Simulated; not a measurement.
# SrMn2As2 (P-3m1): notebook

One crystal, SrMn2As2, is run at these levels: PBE+D3(BJ), PBE+D4, PBEsol+D3(BJ); tasks: relaxation of cell and atoms.

Program: an electronic-structure code. These are calculated values, not measurements. Logs are shortened: lines on timing, memory, paths and dates and some standing lists are left out, and cuts for length are marked.

## 1. The structure

It takes space group P-3m1 (No. 164, trigonal). Conventional cell: a = 4.076 Å, b = 4.076 Å, c = 7.351 Å, α = 90.00°, β = 90.00°, γ = 120.00°. Sr (site symmetry -3m) is surrounded by 6 As at 3.14 Å. Around As (site symmetry 3m) lie 4 Mn at 2.43 to 2.48 Å. Mn (site symmetry 3m) has 4 As at 2.43 to 2.48 Å as nearest neighbours.

The cell is a database's computed one.

## 2. Relaxation of cell and atoms, PBE+D3(BJ), collinear spin, ferromagnetic start

File input.yaml:

```yaml
crystal:
  lattice:
    - [4.0763099881, 0.0, 0.0]
    - [-2.0381549941, 3.5301880034, 0.0]
    - [0.0, 0.0, 7.351467]
  atoms:
    - { symbol: Sr, position: [0.0, 0.0, 0.0] }
    - { symbol: As, position: [0.3333333333, 0.6666666667, 0.282043] }
    - { symbol: As, position: [0.6666666667, 0.3333333333, 0.717957] }
    - { symbol: Mn, position: [0.3333333333, 0.6666666667, 0.612317], spin: 4.0 }
    - { symbol: Mn, position: [0.6666666667, 0.3333333333, 0.387683], spin: 4.0 }
hamiltonian:
  xc: pbe
  pseudopotentials: { kind: paw }
  dispersion: d3bj
magnetization:
  spin_polarized: true
kpoints:
  mp_grid: { grid: [8, 8, 4] }
scf:
  occupations: { method: fermi_dirac, width: 0.05 }
output:
  forces: true
  stress: true
relax:
  f_tol: 0.01
  max_steps: 40
  cell: { stress_tol: 0.05 }
```

Potentials or basis: built-in PAW.

On the command line:

```
dft run input.yaml --threads 2 --pin off --max-ram 5632MiB --backend cpu --events-out ev --progress --plain --runs-dir out
```

The program printed:

```text
Warning: RAYON_NUM_THREADS=2 ignored (pool sized by the plan → 2); use --threads N
Engine: dft, x86_64-unknown-linux-gnu
Pseudopotentials: kind: paw
Pseudopotential: Sr, paw, valence charge 10, recommended cutoff 420 eV (normal), Sr.paw
Pseudopotential: As, paw, valence charge 15, recommended cutoff 420 eV (normal), As.paw
Pseudopotential: Mn, paw, valence charge 15, recommended cutoff 420 eV (normal), Mn.paw
Functional definition: PBE
  parameter kappa = 0.804
  parameter beta = 0.06672455060314922
  exchange = pbe_x(kappa = kappa, mu = beta*pi^2/3)
  correlation = pbe_c(beta = beta)
Crystal: 5 atoms, lattice volume = 105.789 Å³
Basis set: ecut = 420 eV, 2053 PW (Γ), exchange–correlation on 60×60×100 points (8 copies of the dense FFT grid, shifted against one another)
Bands: 47, of which v1, the nominal top of the filled ones, is band 35 counted from 1 (34 counted from 0)
Symmetry: 12 space group operations
Space group: P-3m1 (ITA 164), of the structure as read, at distance tolerance 4.7e-5 Å
Magnetic group: BNS 164.85 (UNI 1315), of the structure as read, at distance tolerance 4.7e-5 Å
k-points: 35 of 256
Non-local potential: Sr, projectors of the file, l = 0: 3, l = 1: 2, l = 2: 2
Non-local potential: As, projectors of the file, l = 0: 2, l = 1: 2, l = 2: 3, l = 3: 1
Non-local potential: Mn, projectors of the file, l = 0: 3, l = 1: 2, l = 2: 3, l = 3: 1
PAW form: soft (Blöchl's): semilocal exchange-correlation on the pseudo side does not see the compensation charge
PAW one-centre angular grid: Sr, 110 points (default); XC on 64 Gauss nodes
PAW one-centre angular grid: As, 590 points (default); XC on 64 Gauss nodes
PAW one-centre angular grid: Mn, 590 points (default); XC on 64 Gauss nodes
Initial density: superposition of atomic densities (chi_scale 0.1, normalization cell, long waves kept (reshape's long-wave potential 0.12 eV rms))
Starting moments: Σ|m| = 8 μB on 2 of 5 sites
Initial wavefunctions: pseudopotential atomic-orbital guess
Functional: x = pbe(κ = 0.804, μ = 0.2195149727645171), c = pbe(β = 0.06672455060314922)
SCF iter   1: F=—  HF=-21057.761975 eV  |F-HF|=—  |Δ(HF+E_count)|=         —  Δρ=2.35e-2 (↑2.35e-2 ↓2.11e-2)  dr2=5.55e0  dr2_m=3.98e-2  M=7.464 μB ∫|m|=7.974 μB  β_m=0.30  ethr=3.10e-3  ⟨swp⟩=7.6  Hψ=14607  notcnv=0  defer=9
Mixer restart at iter 1: flushing history
preconditioner: auto → Kerker (q_TF=auto, 2.547 Å⁻¹)  [metal: Δε(μ)=0.031 eV  Ē_g=9.731 eV  σ=0.050 eV  W_gap=0.15  n_scr=34 (ndim 8)  ℏωp=20.4 eV  f_vac=0.000  D(μ)=5.90/eV (n_scr^D=54)]
spin=Collinear: Kerker preconditioning applied to the charge; magnetization (m = ρ↑ − ρ↓) channel mixes plain (no charge-response kernel on spin).
SCF iter   2: F=—  HF=-21057.721406 eV  |F-HF|=—  |Δ(HF+E_count)|=   4.06e-2  Δρ=1.76e-2 (↑1.67e-2 ↓1.76e-2)  dr2=3.34e0  dr2_m=3.56e-2  M=7.352 μB ∫|m|=7.860 μB  β_m=0.65  ethr=3.10e-3  ⟨swp⟩=2.1  Hψ=4349  notcnv=0  defer=265
SCF iter   3: F=—  HF=-21057.877220 eV  |F-HF|=—  |Δ(HF+E_count)|=   1.56e-1  Δρ=1.48e-2 (↑6.26e-3 ↓1.48e-2)  dr2=2.56e-1  dr2_m=8.63e-2  M=6.837 μB ∫|m|=7.402 μB  β_m=0.82  ethr=3.10e-3  ⟨swp⟩=3.0  Hψ=5201  notcnv=0  defer=265
SCF iter   4: F=—  HF=-21058.122479 eV  |F-HF|=—  |Δ(HF+E_count)|=         —  Δρ=2.61e-2 (↑2.61e-2 ↓2.10e-2)  dr2=1.08e-1  dr2_m=5.13e-1  M=5.943 μB ∫|m|=6.586 μB  β_m=0.82  ethr=3.65e-4  ⟨swp⟩=3.2  Hψ=6888  notcnv=0  defer=267
Mixer restart at iter 4: flushing history
SCF iter   5: F=—  HF=-21058.061718 eV  |F-HF|=—  |Δ(HF+E_count)|=   6.08e-2  Δρ=1.05e-2 (↑2.42e-3 ↓1.05e-2)  dr2=1.58e-1  dr2_m=3.46e-2  M=5.843 μB ∫|m|=6.487 μB  β_m=0.91  ethr=1.54e-4  ⟨swp⟩=2.6  Hψ=6534  notcnv=0  defer=263
SCF iter   6: F=—  HF=-21058.088779 eV  |F-HF|=—  |Δ(HF+E_count)|=   2.71e-2  Δρ=1.45e-2 (↑1.45e-2 ↓3.02e-3)  dr2=1.22e-1  dr2_m=6.02e-2  M=5.592 μB ∫|m|=6.240 μB  β_m=0.86  ethr=1.54e-4  ⟨swp⟩=3.2  Hψ=7082  notcnv=0  defer=246
SCF iter   7: F=—  HF=-21058.047279 eV  |F-HF|=—  |Δ(HF+E_count)|=   4.15e-2  Δρ=1.57e-3 (↑1.57e-3 ↓1.30e-3)  dr2=2.55e-3  dr2_m=1.77e-3  M=5.665 μB ∫|m|=6.301 μB  β_m=0.93  ethr=1.54e-4  ⟨swp⟩=2.6  Hψ=6793  notcnv=0  defer=247
SCF iter   8: F=—  HF=-21058.048502 eV  |F-HF|=—  |Δ(HF+E_count)|=   1.22e-3  Δρ=4.39e-4 (↑4.39e-4 ↓3.57e-4)  dr2=6.85e-4  dr2_m=5.64e-6  M=5.691 μB ∫|m|=6.323 μB  β_m=0.79  ethr=3.65e-6  ⟨swp⟩=2.1  Hψ=5455  notcnv=0  defer=246
SCF iter   9: F=—  HF=-21058.048191 eV  |F-HF|=—  |Δ(HF+E_count)|=   3.11e-4  Δρ=2.86e-4 (↑2.86e-4 ↓1.88e-4)  dr2=3.05e-4  dr2_m=2.34e-5  M=5.704 μB ∫|m|=6.334 μB  β_m=0.89  ethr=9.79e-7  ⟨swp⟩=2.0  Hψ=5176  notcnv=0  defer=246
SCF iter  10: F=—  HF=-21058.048228 eV  |F-HF|=—  |Δ(HF+E_count)|=   3.68e-5  Δρ=2.40e-4 (↑2.40e-4 ↓7.04e-5)  dr2=5.89e-5  dr2_m=1.75e-5  M=5.704 μB ∫|m|=6.335 μB  β_m=0.95  ethr=4.35e-7  ⟨swp⟩=2.0  Hψ=4130  notcnv=0  defer=246
[... 87 lines left out ...]
SCF iter   7: F=—  HF=-21058.123644 eV  |F-HF|=—  |Δ(HF+E_count)|=   1.05e-7  Δρ=6.31e-7 (↑6.31e-7 ↓6.21e-7)  dr2=3.58e-9  dr2_m=2.19e-11  M=5.103 μB ∫|m|=5.726 μB  β_m=0.72  ethr=2.94e-11  ⟨swp⟩=3.0  Hψ=6152  notcnv=0
SCF iter   8: F=—  HF=-21058.123644 eV  |F-HF|=—  |Δ(HF+E_count)|=   1.26e-9  Δρ=5.24e-7 (↑5.24e-7 ↓3.51e-7)  dr2=1.05e-9  dr2_m=1.10e-11  M=5.103 μB ∫|m|=5.726 μB  β_m=0.86  ethr=5.11e-12  ⟨swp⟩=1.5  Hψ=3363  notcnv=0
SCF iter   9: F=—  HF=-21058.123644 eV  |F-HF|=—  |Δ(HF+E_count)|=  9.31e-10  Δρ=9.17e-8 (↑7.29e-8 ↓9.17e-8)  dr2=4.15e-11  dr2_m=4.10e-13  M=5.103 μB ∫|m|=5.725 μB  β_m=0.93  ethr=1.50e-12  ⟨swp⟩=2.0  Hψ=4071  notcnv=0
SCF iter  10: F=—  HF=-21058.123644 eV  |F-HF|=—  |Δ(HF+E_count)|=  9.46e-11  Δρ=1.15e-7 (↑1.01e-7 ↓1.15e-7)  dr2=7.39e-11  dr2_m=1.19e-13  M=5.103 μB ∫|m|=5.725 μB  β_m=0.96  ethr=1.00e-12  ⟨swp⟩=1.3  Hψ=3340  notcnv=0
SCF iter  11: F=-21058.123644 eV  HF=-21058.123644 eV  |F-HF|=1.09e-11  |Δ(HF+E_count)|=  7.28e-12  Δρ=2.76e-8 (↑2.76e-8 ↓2.48e-8)  dr2=3.82e-12  dr2_m=4.48e-15  M=5.103 μB ∫|m|=5.725 μB  ethr=1.00e-12  ⟨swp⟩=3.0  Hψ=9887  notcnv=0
SCF 6 converged in 11 iterations: F = -21058.123644 eV  dr2 = 3.82e-12
relax step   6: F+E_penalty+E_count = -21058.12364405 eV  Δ(F+E_penalty+E_count) = +9.756e-4 eV  max|allowed force component| = 2.034e-3 eV/Å  Δτ_max = 0.0000 Å  P = -0.002 GPa  Ω = 99.533 Å³  stress off target by 3.52e-3 GPa  SCF on the basis re-selected at this cell (its energy is not comparable with the rows above)  (11 SCF iters)
basis re-selected at this cell: Δ(F+E_penalty+E_count) = +9.756e-4 eV, ΔP = -0.001 GPa vs the last step (what re-selecting the basis moved, of the pressure what is left beyond the Pulay correction that the steps carried, after the strain that the cell walked since its last selection, with what the two solves' SCF thresholds leave and, on support functions, any second-order correction that the steps lacked; it is no measure of the basis error at this ecutwfc). The dense FFT grid was sized anew with the basis: this SCF ran on 27×27×50 points, the steps before it on 30×30×50, so part of this shift can come from that change (see relax.cell in the input reference). This SCF's stress stands 3.52e-3 GPa from its target on what of the cell is left free (relax.cell.stress_tol is 5.00e-2 GPa) and its largest allowed force component is 2.03e-3 eV/Å (relax.f_tol is 1.00e-2 eV/Å): within both
WARN: an SCF from antiferromagnetic starting moments (0.00, 0.00, 0.00, -4.00, 4.00 Bohr magnetons, atom by atom) was not made, by what the run has read of turns of its moments that order reads lower: the deck asks for what bars it, or types moments that do (magnetization.spin_polarized, in the input reference, names some of the keys), or the run goes by scf.lower_state_search: light, the default, which as a rule tries one only behind a close that has lost an order of both signs, or on which an open d or half-filled 4f shell of a PAW file has lost a moment that was set nearer to Hund's than to what is left; or, under a Hubbard U, one that names an f shell that the input leaves bare beside given moments, or a larger moment for a shell of low spin that is given one. standard, with a start from the atoms, tries one behind each close (in a relaxation, ahead of its steps or at their end). To set out from that order, type those moments (crystal.atoms[].spin; where shells were raised to Hund's moment, beside crystal.symmetry.detect: false) under scf.lower_state_search: light. The bands of the close that named these starting moments, or of the one ahead of a search that led to it (under cold or Methfessel-Paxton smearing those of the Gaussian ahead of it) read a cost of -96.58 meV for the turn to them, carried on from a small turn (-96.58 by the pairs of d shells alone)
SCF converged after 11 iterations
Magnetization: 5.1034 μB (37.5517 up, 32.4483 down)
Absolute magnetization: 5.7200 μB (∫|ρ↑−ρ↓|, with the PAW one-centre terms)
Spin contamination: 0.1986 ħ² per cell (⟨S²⟩ above its minimum at these occupations)
Per-site moments (μB) at R_I (Å): [(-0.0019321626888002587, 1.2690225886383726), (-0.08906680483980053, 0.9842494208748656), (-0.08906680483980058, 0.9842494208748658), (2.4509925466116647, 0.9842494208748656), (2.4509925466116655, 0.9842494208748658)]
Free energy (F): -21058.123644 eV
Harris-Foulkes:  -21058.123644 eV  (|F-HF|=1.09e-11)
Internal energy: -21058.094770 eV  (E = F + TS)
E sigma→0 (E₀):  -21058.109207 eV
Entropy (-TS):   -0.028874 eV (-5.775 meV/atom)
Fermi energy:    11.721361 eV
--- Per-component energies (eV) ---
  E_band       = -1041.796938
  E_kinetic    = 1068.480975
  E_local      = -9842.152261  (includes V_loc(G=0)·N_el)
  E_nonlocal   = -649.449176
  E_hartree    = 4589.515141
  E_xc         = -561.209643
  E_vxc        = -614.559766  (∫ρ·V_xc dr)
  E_paw        = -8970.772355  (= ΣΔE_a)
  E_vpaw       = -183.147163  (= ΣTr[D̂ρ^β])
  E_aug_tail   = -0.000004  (compensation charges beyond the density's cutoff)
  E_ewald      = -6690.723754
  E_disp       = -1.783693  (pairwise vdW)
  E_smearing   = -0.028874  (= −TS)
  E_closure    = -0.000000  (closes the sum)
  Σ components = -21058.123644   (vs F -21058.123644, Δ=0.00e0)
--- Forces (eV/Å), atoms counted from 1 ---
  atom   1  Sr     0.00000000     0.00000000     0.00000000
  atom   2  As    -0.00000000     0.00000000     0.00088077
  atom   3  As     0.00000000    -0.00000000    -0.00088077
  atom   4  Mn    -0.00000000    -0.00000000     0.00203396
  atom   5  Mn     0.00000000     0.00000000    -0.00203396
  max |Σ_I F_I| component: 1.16e-18 eV/Å
--- Stress (GPa, compression-positive) ---
       -0.001943       0.000000       0.000000
        0.000000      -0.001943      -0.000000
        0.000000      -0.000000      -0.003522
  P = ⅓ Tr σ = -0.0025 GPa (-0.025 kbar)
--- Relaxed structure (5 steps of the walk, 5 accepted, 1 SCFs on fresh bases) ---
  F+E_penalty+E_count = -21058.12364405 eV   max|allowed force component| = 2.034e-3 eV/Å   (the final SCF, on the basis selected at the relaxed cell)
  cell:  # Å, volume = 99.5327 Å³
    - [3.980569690720228, 2.8189517049889625e-11, -4.066148920413859e-18]
    - [-1.990284845384527, 3.4472744736839895, 2.0330744602999934e-18]
    - [-7.3331419084296e-18, 1.4188019960071493e-28, 7.253448593827042]
  atoms:
    - { symbol: Sr, position: [-2.9523514482127935e-35, -8.638035922242586e-36, 1.677597098922244e-19] }
    - { symbol: As, position: [0.33333333333333326, 0.6666666666666665, 0.2819577829632251] }
    - { symbol: As, position: [0.6666666666666666, 0.33333333333333326, 0.7180422170367748] }
    - { symbol: Mn, position: [0.33333333333333326, 0.6666666666666665, 0.6109129235775134] }
    - { symbol: Mn, position: [0.6666666666666666, 0.33333333333333326, 0.38908707642248647] }
```

Run time: 25 s. Hardware: 2 threads of AMD EPYC 9R45 (Zen 5), shared host; peak memory 0.68 GiB.

What came out:

```yaml
Free_energy: -21058.1236 eV
Relaxed_volume: 19.91 Å³/atom
Relaxed_cell: a = 3.981 Å, b = 3.981 Å, c = 7.253 Å, α = 90.00°, β = 90.00°, γ = 120.00°
Space_group_after_relaxing_to_0.05_Å: P-3m1 (No. 164)
Energy_gained_by_relaxing: 15.1 meV/atom
Ionic_steps: 6
Pressure_after_relaxing: 0.0 GPa
Net_moment: 5.10 μB per cell
Absolute_moment: 5.72 μB per cell
Site_moments: Sr -0.00; As -0.09; Mn +2.45 μB
```

Forces in eV/Å, atoms in the order of the input:
```
Sr   0.000  0.000  0.000
As   0.000  0.000  0.001
As   0.000  0.000 -0.001
Mn   0.000  0.000  0.002
Mn   0.000  0.000 -0.002
```

The path:
```tsv
step	energy change (eV)	largest force (eV/Å)	volume (Å³)
1	0.0000	0.0943	105.79
2	-0.0619	0.3383	100.46
3	-0.0730	0.1580	98.81
4	-0.0764	0.0110	99.57
5	-0.0764	0.0021	99.53
6	-0.0754	0.0020	99.53
```

Final structure:
```
Sr As Mn
1.0
     3.98057    0.00000    0.00000
    -1.99028    3.44727    0.00000
     0.00000    0.00000    7.25345
Sr As Mn
1 2 2
Direct
  0.00000 0.00000 0.00000
  0.33333 0.66667 0.28196
  0.66667 0.33333 0.71804
  0.33333 0.66667 0.61091
  0.66667 0.33333 0.38909
```

Caveat: the magnetic or orbital state may not be the lowest; the plane-wave basis is chosen anew once the cell has moved, so the energies of steps on either side of that aren't comparable; only a ferromagnetic start was run, and an antiferromagnetic order may lie lower in energy.

(Part 1 of 2 ends here.)
